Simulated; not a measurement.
Bands of AgI

```yaml
crystal:
  lattice:
    - [0.00000, 3.03350, 3.03350]
    - [3.03350, 0.00000, 3.03350]
    - [3.03350, 3.03350, 0.00000]
  atoms:
    - { symbol: Ag, position: [0.00000, 0.00000, 0.00000] }
    - { symbol: I, position: [0.50000, 0.50000, 0.50000] }
```

Atom numbers follow the list: Ag1, I2.

The conventional cell has a = 6.067 Å, b = 6.067 Å, c = 6.067 Å, α = 90.00°, β = 90.00°, γ = 90.00°. Ag (atom 1) has 6 I at 3.03 Å as nearest neighbours. I (atom 2) has 6 Ag at 3.03 Å as nearest neighbours.

The cell is COD entry 1509386, as deposited and not checked against the literature; nothing was relaxed.

No spin–orbit coupling, which matters for the heavy atoms here.

The calculation used an electronic-structure code, DFT, PBE, all-electron LAPW, scalar-relativistic.

Sampling and basis: a Γ-centred 8×8×8 k mesh, Fermi–Dirac smearing of 0.02 eV, basis error target 0.25 meV/atom, no spin polarisation.

Points in fractions of the reciprocal vectors of this cell: Γ (0, 0, 0), X (0.5, 0, 0.5), U (0.625, 0.25, 0.625), K (0.375, 0.375, 0.75), L (0.5, 0.5, 0.5), W (0.5, 0.25, 0.75). The path joins them by straight lines in the order Γ–X–U–K–Γ–L–W–X; legs that retrace an earlier one aren't tabulated. Energies are in eV from the top of the valence band.

(1) Metal or insulator at this level of theory?

(2) Tabulate bands 20 to 25, counted from the lowest band of the run, along the path.

Results:

(1) An insulator or semiconductor: gap 0.60 eV, indirect from L (0.5, 0.5, 0.5) to X (0.5, 0, 0.5).

(2) 
```json
{"k (1/Å)": "0.00", "point": "Γ", "band 20": "-1.41", "band 21": "-1.41", "band 22": "-1.41", "band 23": "1.04", "band 24": "8.18", "band 25": "8.18"}
{"k (1/Å)": "0.26", "point": "", "band 20": "-1.67", "band 21": "-1.48", "band 22": "-1.48", "band 23": "2.26", "band 24": "6.94", "band 25": "7.17"}
{"k (1/Å)": "0.52", "point": "", "band 20": "-1.88", "band 21": "-1.76", "band 22": "-1.76", "band 23": "2.85", "band 24": "6.04", "band 25": "6.24"}
{"k (1/Å)": "0.78", "point": "", "band 20": "-2.27", "band 21": "-2.21", "band 22": "-2.21", "band 23": "1.22", "band 24": "5.71", "band 25": "8.27"}
{"k (1/Å)": "1.04", "point": "X", "band 20": "-2.77", "band 21": "-2.55", "band 22": "-2.55", "band 23": "0.60", "band 24": "5.54", "band 25": "9.44"}
{"k (1/Å)": "1.13", "point": "", "band 20": "-2.87", "band 21": "-2.52", "band 22": "-2.40", "band 23": "0.74", "band 24": "5.58", "band 25": "9.31"}
{"k (1/Å)": "1.22", "point": "", "band 20": "-2.90", "band 21": "-2.49", "band 22": "-2.10", "band 23": "1.10", "band 24": "5.71", "band 25": "8.98"}
{"k (1/Å)": "1.31", "point": "", "band 20": "-2.82", "band 21": "-2.48", "band 22": "-1.74", "band 23": "1.56", "band 24": "5.89", "band 25": "8.54"}
{"k (1/Å)": "1.40", "point": "U", "band 20": "-2.71", "band 21": "-2.48", "band 22": "-1.36", "band 23": "2.06", "band 24": "6.04", "band 25": "7.96"}
{"k (1/Å)": "1.56", "point": "", "band 20": "-2.70", "band 21": "-2.37", "band 22": "-1.40", "band 23": "2.65", "band 24": "5.94", "band 25": "7.17"}
{"k (1/Å)": "1.72", "point": "", "band 20": "-2.72", "band 21": "-2.22", "band 22": "-1.56", "band 23": "3.24", "band 24": "5.44", "band 25": "7.16"}
{"k (1/Å)": "1.88", "point": "", "band 20": "-2.70", "band 21": "-2.37", "band 22": "-1.40", "band 23": "2.65", "band 24": "5.94", "band 25": "7.17"}
{"k (1/Å)": "2.04", "point": "K", "band 20": "-2.71", "band 21": "-2.48", "band 22": "-1.36", "band 23": "2.06", "band 24": "6.04", "band 25": "7.96"}
{"k (1/Å)": "2.31", "point": "", "band 20": "-2.48", "band 21": "-2.26", "band 22": "-0.33", "band 23": "3.51", "band 24": "5.46", "band 25": "6.33"}
{"k (1/Å)": "2.59", "point": "", "band 20": "-2.44", "band 21": "-1.78", "band 22": "-0.13", "band 23": "4.03", "band 24": "5.14", "band 25": "6.15"}
{"k (1/Å)": "2.86", "point": "", "band 20": "-2.11", "band 21": "-1.49", "band 22": "-0.87", "band 23": "2.28", "band 24": "6.98", "band 25": "7.11"}
{"k (1/Å)": "3.13", "point": "Γ", "band 20": "-1.41", "band 21": "-1.41", "band 22": "-1.41", "band 23": "1.04", "band 24": "8.18", "band 25": "8.18"}
{"k (1/Å)": "3.36", "point": "", "band 20": "-2.11", "band 21": "-1.15", "band 22": "-1.15", "band 23": "1.92", "band 24": "7.06", "band 25": "7.82"}
{"k (1/Å)": "3.58", "point": "", "band 20": "-2.66", "band 21": "-0.64", "band 22": "-0.64", "band 23": "3.10", "band 24": "6.08", "band 25": "6.62"}
{"k (1/Å)": "3.81", "point": "", "band 20": "-2.72", "band 21": "-0.19", "band 22": "-0.19", "band 23": "3.39", "band 24": "5.66", "band 25": "5.66"}
{"k (1/Å)": "4.03", "point": "L", "band 20": "-2.71", "band 21": "0.00", "band 22": "0.00", "band 23": "3.30", "band 24": "5.30", "band 25": "5.30"}
{"k (1/Å)": "4.21", "point": "", "band 20": "-2.72", "band 21": "-0.51", "band 22": "-0.20", "band 23": "3.81", "band 24": "4.39", "band 25": "5.67"}
{"k (1/Å)": "4.40", "point": "", "band 20": "-2.73", "band 21": "-1.42", "band 22": "-0.79", "band 23": "3.60", "band 24": "4.65", "band 25": "6.69"}
{"k (1/Å)": "4.58", "point": "", "band 20": "-2.72", "band 21": "-2.22", "band 22": "-1.56", "band 23": "3.24", "band 24": "5.44", "band 25": "7.16"}
{"k (1/Å)": "4.76", "point": "W", "band 20": "-2.66", "band 21": "-2.66", "band 22": "-2.03", "band 23": "3.14", "band 24": "5.96", "band 25": "7.00"}
{"k (1/Å)": "4.89", "point": "", "band 20": "-2.76", "band 21": "-2.58", "band 22": "-2.06", "band 23": "2.57", "band 24": "6.37", "band 25": "6.66"}
{"k (1/Å)": "5.02", "point": "", "band 20": "-2.87", "band 21": "-2.54", "band 22": "-2.15", "band 23": "1.62", "band 24": "5.91", "band 25": "8.01"}
{"k (1/Å)": "5.15", "point": "", "band 20": "-2.85", "band 21": "-2.54", "band 22": "-2.34", "band 23": "0.88", "band 24": "5.63", "band 25": "9.19"}
{"k (1/Å)": "5.28", "point": "X", "band 20": "-2.77", "band 21": "-2.55", "band 22": "-2.55", "band 23": "0.60", "band 24": "5.54", "band 25": "9.44"}
```

The run behind this (2 atoms in its input) needed 18 s on one thread (processor not recorded). The program was a development build.
